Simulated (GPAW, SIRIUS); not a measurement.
This is a calculation of MgSi for SIRIUS 7.12.0. Atoms were shifted at random by some hundredths of an Å from the given cell, which wasn't relaxed again for these runs. The cell comes from a database or a generator and needn't be the stable form of this composition.

The input sirius.json:

```json
{
  "control": {
    "processing_unit": "cpu",
    "verbosity": 2,
    "num_bands_to_print": 14,
    "print_forces": true,
    "print_stress": true
  },
  "parameters": {
    "electronic_structure_method": "pseudopotential",
    "xc_functionals": ["XC_GGA_X_PBE_SOL", "XC_GGA_C_PBE_SOL"],
    "gk_cutoff": 9.2,
    "pw_cutoff": 18.4,
    "ngridk": [9, 9, 7],
    "shiftk": [0, 0, 0],
    "smearing": "fermi_dirac",
    "smearing_width": 0.0018374661,
    "num_bands": 14,
    "num_mag_dims": 0,
    "num_dft_iter": 100,
    "energy_tol": 1e-08,
    "density_tol": 1e-06
  },
  "iterative_solver": {
    "type": "davidson",
    "min_tolerance": 1e-10
  },
  "mixer": {
    "type": "anderson",
    "beta": 0.7,
    "max_history": 8
  },
  "settings": {
    "tol_ne": 1e-10,
    "pseudo_grid_cutoff": 6.5
  },
  "unit_cell": {
    "lattice_vectors": [
      [5.496068122505, 0.0, 0.0],
      [0.0, 5.496068122505, 0.0],
      [0.0, 0.0, 7.754353202395]
    ],
    "atom_coordinate_units": "lattice",
    "atom_types": ["Si", "Mg"],
    "atom_files": {
      "Si": "Si.json",
      "Mg": "Mg.json"
    },
    "atoms": {
      "Si": [
        [0.506468, 0.480443, 0.488103]
      ],
      "Mg": [
        [-0.00439, 0.00805, 0.003082]
      ]
    }
  }
}
```

Potentials or basis: PseudoDojo 0.4.1 PBEsol standard (scalar relativistic).

Launch:

```console
$ upf_to_json Si.upf
$ upf_to_json Mg.upf
$ OMP_NUM_THREADS=1 sirius.scf --input=sirius.json --output=out.json --task=0
```

Q: What does the same run look like in GPAW 26.7.0 (ASE script)? Potentials or basis there: PAW data sets generated for this functional, cutoff 800 eV.

A: As run (cutoffs and basis follow the program's own potentials, and thresholds, step limits or extra output files can differ):

The input run.py:

```python
from ase import Atoms
from ase.dft.bandgap import bandgap
from ase.io import write
from ase.units import GPa
from gpaw import GPAW, PW, setup_paths

setup_paths.insert(0, '.')

atoms = Atoms(['Si', 'Mg'],
              cell=[[2.908394, 0.0, 0.0],
                    [0.0, 2.908394, 0.0],
                    [0.0, 0.0, 4.103427]],
              scaled_positions=[[0.506468, 0.480443, 0.488103],
                                [-0.00439, 0.00805, 0.003082]],
              pbc=True)

calc = GPAW(mode=PW(800),
            xc='PBEsol',
            kpts={'size': (9, 9, 7), 'gamma': True},
            occupations={'name': 'fermi-dirac', 'width': 0.05},
            nbands=15,
            convergence={'density': 1e-05, 'energy': 1e-05},
            maxiter=150,
            txt='gpaw.txt')
atoms.calc = calc
energy = atoms.get_potential_energy()
forces = atoms.get_forces()
stress = atoms.get_stress()
calc.write('gs.gpw')
write('result.traj', atoms)
print(f'Energy: {energy:.6f} eV')
print('Forces (eV/A):')
print(forces.round(4))
print('Stress (GPa):', (stress / GPa).round(3))
print('Fermi level:', round(calc.get_fermi_level(), 4), 'eV')
print(f'Gap: {bandgap(calc)[0]:.4f} eV, direct: {bandgap(calc, direct=True)[0]:.4f} eV')
```

Potentials or basis: PAW data sets generated in the run's folder for this functional, pw.

The run is started by

```sh
$ gpaw-setup -f PBEsol Mg Si
$ OMP_NUM_THREADS=1 python run.py
```

Both were run:

|  | SIRIUS | GPAW |
| --- | --- | --- |
| Pressure | -1.2 GPa | -1.2 GPa |
| Largest force | 0.279 eV/Å | 0.274 eV/Å |

Pressure is positive in compression.

Wall times with 2 atoms in the input: PBEsol single point in GPAW, 79 s on one thread of Arm Neoverse V2. The hosts were shared with other jobs.
